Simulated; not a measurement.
Crystal: AgI.

```
CELL_PARAMETERS angstrom
0.00000 3.08450 3.08450
3.08450 0.00000 3.08450
3.08450 3.08450 0.00000
ATOMIC_POSITIONS crystal
I 0.50000 0.50000 0.50000
Ag 0.00000 0.00000 0.00000
```

Measurements of this composition are mostly on another form, of space group No. 229.

Base run:

```yaml
Program: an electronic-structure code
Functional: r2SCAN
Potentials_or_basis: all-electron LAPW, scalar-relativistic
Cutoff: 196 eV (chosen from the basis error)
Basis_error_allowed: 0.001 eV/atom
k_mesh: 8 × 8 × 8
Occupations: fermi-dirac, width 0.05 eV
Spin: no spin polarisation
```

Its results: band gap on the k mesh 1.26 eV, indirect (least direct gap 2.95 eV); pressure -0.8 GPa.

Problem. The run is repeated on the same cell with these changes: functional from r2SCAN to LDA. What comes out?

Solution. Band gap on the k mesh 0.52 eV, indirect (least direct gap 1.99 eV); pressure -5.2 GPa.

r2SCAN gives the wider gap, since meta-GGAs in the generalised Kohn-Sham scheme recover part of the derivative discontinuity.

Caveats: spin-orbit coupling is left out, which moves the levels of the heavy elements.

Wall time of the runs with 2 atoms in the input: LDA band structure, 18 s; r2SCAN band structure, 22 s. They ran on one thread of Arm Neoverse V1. Each time covers all that its run computed. The hosts were shared, so the times are rough. The program was a development build.
